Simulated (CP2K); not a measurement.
The system is HfTe2.

```
CELL_PARAMETERS angstrom
3.99240 0.00000 0.00000
-1.99620 3.45752 0.00000
0.00000 0.00000 7.03236
ATOMIC_POSITIONS crystal
Hf 0.00000 0.00000 0.00000
Te 0.66667 0.33333 0.75270
Te 0.33333 0.66667 0.24730
```

The cell is a database's computed one.

Program: CP2K 2026.2. Alike in all runs: task band structure; no spin polarisation; cell as given; k mesh 8 × 8 × 4.

Question: Order these runs on this cell by their pressure, lowest first.
A. level LDA; potentials or basis GTH_POTENTIALS Hf GTH-PADE-q12, Te GTH-PADE-q6; TZVP-MOLOPT-PBE-GTH basis; smearing fermi-dirac 0.0259 eV; EPS_DEFAULT 1.0E-10; NGRIDS 5; points a segment of the path (NPOINTS) 8; bands added on the path 4; CUTOFF of the grids 450 Ry
B. level PBE; potentials or basis POTENTIAL_UZH Hf GTH-PBE-q12, Te GTH-PBE-q6; TZVP-MOLOPT-PBE-GTH basis; smearing fermi-dirac 0.0259 eV; EPS_DEFAULT 1.0E-9; NGRIDS 4; points a segment of the path (NPOINTS) 6; bands added on the path 2; CUTOFF of the grids 450 Ry
C. level r2SCAN; potentials or basis POTENTIAL_UZH Hf GTH-SCAN-q12, Te GTH-SCAN-q6; TZVP-MOLOPT-SCAN-GTH basis; smearing fermi-dirac 0.1 eV; EPS_DEFAULT 1.0E-9; NGRIDS 5; points a segment of the path (NPOINTS) 10; bands added on the path 6; CUTOFF of the grids 675 Ry

Answer: A (-6.5 GPa), C (-0.7 GPa), B (0.8 GPa).

Caveats: the basis of atomic orbitals isn't converged, which shifts pressures, moduli and gaps; this functional lacks dispersion, which binds the layers, so the pressure and a relaxed spacing across them are unreliable (some runs).

Wall-clock times with 3 atoms in the input: PBE band structure, 16 s; LDA band structure, 17 s; r2SCAN band structure, 37 s. They ran on 2 threads of Arm Neoverse V1. Launch command: `OMP_NUM_THREADS=2 cp2k.psmp -i hfte2_bands.inp -o hfte2_bands.out`. This isn't a like-for-like benchmark. The hosts were shared, so the times are rough.
